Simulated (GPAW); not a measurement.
Runs of GPAW 26.7.0 on TiNi. Symmetry: Pm-3m, No. 221, cubic system. The conventional cell has a = 2.988 Å, b = 2.988 Å, c = 2.988 Å, α = 90.00°, β = 90.00°, γ = 90.00°. Ni (site symmetry m-3m) is surrounded by 8 Ti at 2.59 Å. Around Ti (site symmetry m-3m) lie 8 Ni at 2.59 Å. The cell comes from a database or a generator and needn't be the stable form of this composition.

```csv
task,level,potentials or basis,U,cell,smearing,smearing order,optimizer,fmax,max steps,convergence,gap on the mesh (eV),pressure (GPa),moment (μB),relaxed volume (Å³/atom)
relaxation of cell and atoms,LDA+U,"the program's PAW data sets (release 1.2.1) made for this functional, pw","Ni d U = 2 eV, Ti d U = 6 eV",relaxed,methfessel-paxton 0.2 eV,1,FIRE,0.01 eV/Å,60,density=1e-05 forces=0.0001,none,0.0,0.87,13.43
relaxation of cell and atoms,PBEsol,"PAW data sets generated in the run's folder for this functional, pw",-,relaxed,fermi-dirac 0.05 eV,-,BFGS,0.02 eV/Å,60,density=1e-05 forces=0.0001,none,0.0,0.00,(b)
band structure,r2SCAN,"GPAW PAW data sets (gpaw-data 1.2.1), pw",-,as given,fermi-dirac 0.05 eV,-,-,-,-,-,-,(a),0.52,-
band structure,LDA,"the program's PAW data sets (release 1.2.1) made for this functional, pw",-,as given,fermi-dirac 0.05 eV,-,-,-,-,-,-,-8.5,0.00,-
relaxation of cell and atoms,PBEsol+D3(BJ)+ATM,"PAW data sets generated in the run's folder for this functional, pw",-,relaxed,fermi-dirac 0.05 eV,-,BFGS,0.02 eV/Å,60,density=1e-05 forces=0.0001,none,0.0,0.00,12.77
```

Alike in all rows: spin collinear, ferromagnetic start; k mesh 9 × 9 × 9; cutoff (eV) 600.

Problem. Fill in the values left out.

Solution. (a) 1.5; (b) 13.14.

Caveats: the stock nickel data set gives pressures a few GPa off other programs; each step starts from the last one's moments, so a moment once lost doesn't come back (some runs); the real-space grid changes only in steps as the cell moves (some runs); this smearing can pin the Fermi level at a band edge (some runs); the U is typed as a test and isn't derived for this compound (some runs); the PAW data sets were made with another functional, which shifts forces and pressure a little (some runs); pairwise dispersion overbinds metals, which lowers pressure and volume (some runs).

A k mesh can miss the band edges.

A gap of «none» marks a metal or a gap under the smearing width.

Not every run made on this cell is shown here.

Run times: 5 timed runs behind this (inputs of 2 atoms) needed 81 s to 6.4 min of wall time each (median 2.5 min), on one thread of Arm Neoverse V1 or Arm Neoverse V2. Of these: LDA band structure, 81 s; PBEsol cell relaxation, 1.9 min; r2SCAN band structure, 5.3 min; LDA+U cell relaxation, 6.4 min. This isn't a like-for-like benchmark. The hosts were shared, so the times are rough.
